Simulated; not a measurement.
**SrCu₂Ge₂: what changed settings do**

All trials start from this input:

```yaml
crystal:
  lattice:
    - [-2.121256355, 2.121256355, 5.1166793676]
    - [2.121256355, -2.121256355, 5.1166793676]
    - [2.121256355, 2.121256355, -5.1166793676]
  atoms:
    - { symbol: Sr, position: [0.0, 0.0, 0.0] }
    - { symbol: Cu, position: [0.25, 0.75, 0.5] }
    - { symbol: Cu, position: [0.75, 0.25, 0.5] }
    - { symbol: Ge, position: [0.6269779, 0.6269779, 0.0] }
    - { symbol: Ge, position: [0.3730221, 0.3730221, 0.0] }
basis:
  ecutwfc: 420
kpoints:
  mp_grid: { grid: [6, 6, 6] }
hamiltonian:
  xc: pbe
scf:
  occupations: { method: gaussian, width: 0.1 }
output:
  forces: true
  stress: true
  eigenvalues: true
```

Command:

```bash
dft run input.yaml --threads 1 --pin off --max-ram 1331MiB --backend cpu --events-out ev --progress --plain --runs-dir out
```

The run converges in 8 SCF iterations on 30 irreducible k-points: pressure 2.26 GPa, largest force 0.096 eV/Å, no gap.

The inputs are trials, many of them unsound on purpose. Their numbers show the effect of the settings and aren't properties of the material. Each trial's input is given as a difference from the reference's; energies are extrapolated to zero smearing where there is one, and pressure is positive in compression.

Trial 1 (volume scaled far):

```diff
 crystal:
   lattice:
-    - [-2.121256355, 2.121256355, 5.1166793676]
-    - [2.121256355, -2.121256355, 5.1166793676]
-    - [2.121256355, 2.121256355, -5.1166793676]
+    - [-1.5629550457, 1.5629550457, 3.7700015917]
+    - [1.5629550457, -1.5629550457, 3.7700015917]
+    - [1.5629550457, 1.5629550457, -3.7700015917]
 basis:
-  ecutwfc: 420
+  ecutwfc: 500
 kpoints:
-  mp_grid: { grid: [6, 6, 6] }
+  mp_grid: { grid: [1, 1, 1] }
 hamiltonian:
-  xc: pbe
+  xc: r2scan
 scf:
+  max_iter: 58
```

The run converges in 8 SCF iterations on 1 irreducible k-point: pressure 560 GPa, largest force 4.692 eV/Å, gap on the sampled k-points 5.90 eV (the reference is a metal, so it comes from the sampling or the changed settings).

Wall times with 5 atoms in the input: r2SCAN single point, 6.2 s; PBE single point, 16 s. They ran on one thread (processor not recorded). This isn't a like-for-like benchmark. The program was a development build.
